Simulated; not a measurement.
## BeS: the effect of functional

The system is BeS.

```xyz
2
Lattice="0.0000 2.4411 2.4411 2.4411 0.0000 2.4411 2.4411 2.4411 0.0000" Properties=species:S:1:pos:R:3 pbc="T T T"
S     3.6616    3.6616    3.6616
Be    0.0000    0.0000    0.0000
```

The cell isn't the ideal one: volume scaled by 1.02.

Alike in all runs:

```yaml
Program: an electronic-structure code
Task: single point
Potentials_or_basis: all-electron LAPW, scalar-relativistic
Basis_error_allowed: 0.001 eV/atom
k_mesh: 9 × 9 × 9
Occupations: fermi-dirac, width 0.05 eV
Spin: no spin polarisation
```

```tsv
functional	cutoff	gap on the mesh (eV)	pressure (GPa)
LDA	222 eV (chosen from the basis error)	3.03	-4.9
PBEsol	222 eV (chosen from the basis error)	?	?
r2SCAN	221 eV (chosen from the basis error)	3.70	-0.8
```

Problem. What does the run with functional PBEsol give?

Solution. gap on the mesh 3.06 eV; pressure -2.6 GPa.

Caveats: an odd mesh through Γ misses points on the zone boundary, where band edges often lie.

Time and hardware: 3 timed runs behind this (inputs of 2 atoms) needed 11 to 13 s of wall time each, on one thread of Intel Xeon at 2.5 GHz (Skylake/Cascade Lake). The hosts were shared with other jobs. The program was a development build.
